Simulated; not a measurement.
Write the native input for the program that does the following.

```
Task                : single point
Functional          : PBEsol
Potentials or basis : all-electron LAPW, scalar-relativistic
Cutoff              : 392 eV (chosen from the basis error)
Basis error allowed : 0.001 eV/atom
k mesh              : 7 × 7 × 7
Occupations         : fermi-dirac, width 0.05 eV
Spin                : no spin polarisation
```

SrNbO3:

```
Nb Sr O
1.0
     4.06969    0.00000    0.00000
     0.00000    4.06969    0.00000
     0.00000    0.00000    4.06969
Nb Sr O
1 1 3
Cartesian
  0.0035 -0.0381 0.0264
  2.0381 2.0963 2.0152
  2.0736 -0.0612 0.0183
  -0.0234 -0.0088 2.0484
  -0.0665 2.0376 -0.0461
```

The cell comes from a database or a generator and needn't be the stable form of this composition.

The cell isn't the ideal one: atoms moved at random, drawn with an rms of 0.05 Å.

The input as run:

input.yaml

```yaml
crystal:
  lattice:
    - [4.0696897567, 0.0, 0.0]
    - [0.0, 4.0696897567, 0.0]
    - [0.0, 0.0, 4.0696897567]
  atoms:
    - { symbol: Nb, position: [0.000852, -0.009353, 0.006492] }
    - { symbol: Sr, position: [0.500788, 0.515094, 0.495185] }
    - { symbol: O, position: [0.509534, -0.015036, 0.004498] }
    - { symbol: O, position: [-0.005743, -0.002165, 0.503319] }
    - { symbol: O, position: [-0.01634, 0.500679, -0.011323] }
kpoints:
  mp_grid: { grid: [7, 7, 7] }
scf:
  occupations: { method: fermi_dirac, width: 0.05 }
hamiltonian:
  xc: pbesol
  pseudopotentials: { kind: all_electron, lapw: { basis_error: 0.001 } }
output:
  forces: true
  stress: true
  eigenvalues: true
  populations: true
```

Potentials or basis: all-electron LAPW, scalar-relativistic.

Run with:

```bash
$ dft run input.yaml --threads 4 --pin off --max-ram 12288MiB --backend cpu --events-out ev --progress --plain --runs-dir out
```

Results of the run:

| Item | Value |
| --- | --- |
| Pressure | -6.3 GPa |
| Largest force | 0.892 eV/Å |
| Band gap on the k mesh | none (metal or under the smearing width) |
| Loewdin charges | Nb +1.01; Sr +1.76; O -0.81 e |

Caveat: the atomic charges don't sum to the cell's charge; an odd number of electrons without spin polarisation forces a metal; a magnetic or distorted state may lie lower.

Wall time 58 s on 4 threads of Intel(R) Xeon(R) 6975P-C (Granite Rapids), with other jobs on the host, peak memory 1.5 GiB.
